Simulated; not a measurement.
In2Au:

```
CELL_PARAMETERS angstrom
0.00000 3.25100 3.25100
3.25100 0.00000 3.25100
3.25100 3.25100 0.00000
ATOMIC_POSITIONS crystal
Au 0.00000 0.00000 0.00000
In 0.75000 0.75000 0.75000
In 0.25000 0.25000 0.25000
```

A run of the program on this cell left the log below. Logs are shortened: lines on timing, memory, paths and dates and some standing lists are left out, and cuts for length are marked.

```text
Warning: RAYON_NUM_THREADS=2 ignored (pool sized by the plan → 2); use --threads N
Engine: dft, x86_64-unknown-linux-gnu
Pseudopotentials: kind: paw
Pseudopotential: Au, paw, valence charge 19, recommended cutoff 420 eV (normal), Au.paw
Pseudopotential: In, paw, valence charge 13, recommended cutoff 420 eV (normal), In.paw
Functional definition: PBE
  parameter kappa = 0.804
  parameter beta = 0.06672455060314922
  exchange = pbe_x(kappa = kappa, mu = beta*pi^2/3)
  correlation = pbe_c(beta = beta)
Crystal: 3 atoms, lattice volume = 68.720 Å³
Basis set: ecut = 420 eV, 1363 PW (Γ), exchange–correlation on 64×64×64 points (8 copies of the dense FFT grid, shifted against one another)
Bands: 27, of which v1, the nominal top of the filled ones, is band 23 counted from 1 (22 counted from 0)
Symmetry: 48 space group operations
Space group: Fm-3m (ITA 225), of the structure as read, at distance tolerance 4.1e-5 Å
k-points: 20 of 343
Non-local potential: Au, projectors of the file, l = 0: 3, l = 1: 2, l = 2: 2, l = 3: 1
Non-local potential: In, projectors of the file, l = 0: 2, l = 1: 2, l = 2: 2, l = 3: 2
PAW form: soft (Blöchl's): semilocal exchange-correlation on the pseudo side does not see the compensation charge
PAW one-centre angular grid: Au, 590 points (default); XC on 64 Gauss nodes
PAW one-centre angular grid: In, 590 points (default); XC on 64 Gauss nodes
Initial density: superposition of atomic densities (neutral atoms: chi_scale 0, normalization atom), corrected by the library's trained network
Initial wavefunctions: pseudopotential atomic-orbital guess
Functional: x = pbe(κ = 0.804, μ = 0.2195149727645171), c = pbe(β = 0.06672455060314922)
SCF iter   1: F=—  HF=-24345.635083 eV  |F-HF|=—  |Δ(HF+E_count)|=         —  Δρ=1.22e-3  dr2=1.06e-3  ethr=1.77e-3  ⟨swp⟩=6.2  Hψ=2236  notcnv=0
preconditioner: auto → LDOS  [insulator: Δε(μ)=0.042 eV  Ē_g=13.941 eV  σ=0.025 eV  W_gap=0.68  n_scr=14 (ndim 8)  ℏωp=27.2 eV  f_vac=0.044  D(μ)=3.56/eV (n_scr^D=26)  ε∞_Penn≈4.8  β→1.0]
SCF iter   2: F=—  HF=-24345.636190 eV  |F-HF|=—  |Δ(HF+E_count)|=   1.11e-3  Δρ=6.72e-4  dr2=3.08e-4  ethr=2.36e-6  ⟨swp⟩=2.2  Hψ=1208  notcnv=0  defer=5
SCF iter   3: F=—  HF=-24345.636213 eV  |F-HF|=—  |Δ(HF+E_count)|=   2.31e-5  Δρ=3.74e-4  dr2=8.64e-5  ethr=6.85e-7  ⟨swp⟩=2.0  Hψ=930  notcnv=0  defer=5
SCF iter   4: F=—  HF=-24345.636179 eV  |F-HF|=—  |Δ(HF+E_count)|=   3.42e-5  Δρ=5.68e-5  dr2=2.89e-6  ethr=1.92e-7  ⟨swp⟩=2.0  Hψ=886  notcnv=0  defer=5
SCF iter   5: F=—  HF=-24345.636180 eV  |F-HF|=—  |Δ(HF+E_count)|=   1.56e-6  Δρ=1.69e-5  dr2=1.66e-7  ethr=6.43e-9  ⟨swp⟩=2.0  Hψ=690  notcnv=0  defer=5
SCF iter   6: F=—  HF=-24345.636180 eV  |F-HF|=—  |Δ(HF+E_count)|=   5.83e-8  Δρ=1.04e-5  dr2=1.06e-7  ethr=2.22e-10  ⟨swp⟩=10.0  Hψ=3908  notcnv=0
SCF iter   7: F=-24345.636180 eV  HF=-24345.636180 eV  |F-HF|=4.15e-10  |Δ(HF+E_count)|=   1.90e-8  Δρ=2.20e-6  dr2=4.21e-9  ethr=2.22e-10  ⟨swp⟩=8.6  Hψ=3340  notcnv=0
SCF 1 converged in 7 iterations: F = -24345.636180 eV  dr2 = 4.21e-9
  greatest PAW one-centre occupation: 1.000 electrons in one spin orbital (limit 2), on the Au atom at site 0 (counted from 0), in its partial waves of l = 0
SCF converged after 7 iterations
Free energy (F): -24345.636180 eV
Harris-Foulkes:  -24345.636180 eV  (|F-HF|=4.15e-10)
Internal energy: -24345.635044 eV  (E = F + TS)
E sigma→0 (E₀):  -24345.635612 eV
Entropy (-TS):   -0.001137 eV (-0.379 meV/atom)
Fermi energy:    13.052006 eV
--- Per-component energies (eV) ---
  E_band       = -349.159847
  E_kinetic    = 1091.959533
  E_local      = -4662.760712  (includes V_loc(G=0)·N_el)
  E_nonlocal   = 805.030453
  E_hartree    = 1929.505565
  E_xc         = -660.804943
  E_vxc        = -476.808800  (∫ρ·V_xc dr)
  E_paw        = -18014.585221  (= ΣΔE_a)
  E_vpaw       = -965.593274  (= ΣTr[D̂ρ^β])
  E_aug_tail   = 0.001469  (compensation charges beyond the density's cutoff)
  E_ewald      = -4833.981188
  E_smearing   = -0.001137  (= −TS)
  E_closure    = 0.000000  (closes the sum)
  Σ components = -24345.636180   (vs F -24345.636180, Δ=0.00e0)
--- Forces (eV/Å), atoms counted from 1 ---
  atom   1  Au    -0.00000000     0.00000000    -0.00000000
  atom   2  In    -0.00000000     0.00000000     0.00000000
  atom   3  In    -0.00000000    -0.00000000     0.00000000
  max |Σ_I F_I| component: 1.11e-16 eV/Å
--- Stress (GPa, compression-positive) ---
        5.665165       0.000000       0.000000
        0.000000       5.665165       0.000000
        0.000000      -0.000000       5.665165
  P = ⅓ Tr σ = 5.6652 GPa (56.652 kbar)
--- Band table (eV; the first three rows and the last of 20) ---
  k-point 0: bands = ["-93.4567", "-44.8774", "-44.8774", "-44.8774", "-1.9467", "-1.9467", "-1.7931", "-1.7931", "-1.7931", "-1.5160", "-1.5160", "-1.5160", "-1.3150", "-1.3150", "2.9726", "7.3315", "7.3315", "7.3315", "8.1903", "8.1903", "13.3261", "16.0975", "16.0975", "16.0975", "16.7507", "16.7507", "16.7507"]
  k-point 1: bands = ["-93.4567", "-44.8774", "-44.8774", "-44.8774", "-1.9164", "-1.9164", "-1.7928", "-1.7787", "-1.7787", "-1.5284", "-1.5284", "-1.5217", "-1.3485", "-1.3485", "3.2172", "7.1730", "7.3971", "7.3971", "8.1656", "8.1656", "12.6742", "14.4610", "15.2941", "15.2941", "16.9049", "17.2396", "17.2396"]
  k-point 2: bands = ["-93.4567", "-44.8775", "-44.8774", "-44.8774", "-1.8315", "-1.8315", "-1.7754", "-1.7386", "-1.7386", "-1.5644", "-1.5644", "-1.5535", "-1.4398", "-1.4398", "3.9145", "6.8506", "7.5271", "7.5271", "8.1401", "8.1401", "10.4234", "14.4326", "14.4326", "14.4630", "16.4825", "16.9822", "16.9822"]
  k-point 19: bands = ["-93.4567", "-44.8775", "-44.8775", "-44.8774", "-1.8000", "-1.7960", "-1.7864", "-1.7159", "-1.6438", "-1.6341", "-1.6010", "-1.5436", "-1.5089", "-1.4675", "6.2898", "6.5639", "7.4762", "7.7602", "7.9859", "8.3032", "8.9452", "9.3586", "11.2664", "15.5348", "17.5093", "18.1048", "19.3741"]
```

Write the input and the command behind it.

Single point with PBE, no spin polarisation. The files as run (others can give the same):

input.yaml
```yaml
crystal:
  lattice:
    - [0.0, 3.251, 3.251]
    - [3.251, 0.0, 3.251]
    - [3.251, 3.251, 0.0]
  atoms:
    - { symbol: Au, position: [0.0, 0.0, 0.0] }
    - { symbol: In, position: [0.75, 0.75, 0.75] }
    - { symbol: In, position: [0.25, 0.25, 0.25] }
hamiltonian:
  xc: pbe
  pseudopotentials: { kind: paw }
kpoints:
  mp_grid: { grid: [7, 7, 7] }
scf:
  occupations: { method: gaussian, width: 0.025 }
output:
  forces: true
  stress: true
  eigenvalues: true
  write_density: true
  write_potential: true
  elf: true
  volumetric_format: npy
```

Potentials or basis: built-in PAW.
The run is started by
```sh
$ dft run input.yaml --threads 2 --pin off --max-ram 5632MiB --backend cpu --events-out ev --progress --plain --runs-dir out
```

Run time: a run of the PBE single point behind this (3 atoms in its input) needed 2.1 s (wall time) on 2 threads of Arm Neoverse V1, with a peak memory of 0.35 GiB. The host was shared with other jobs. The program was a development build.
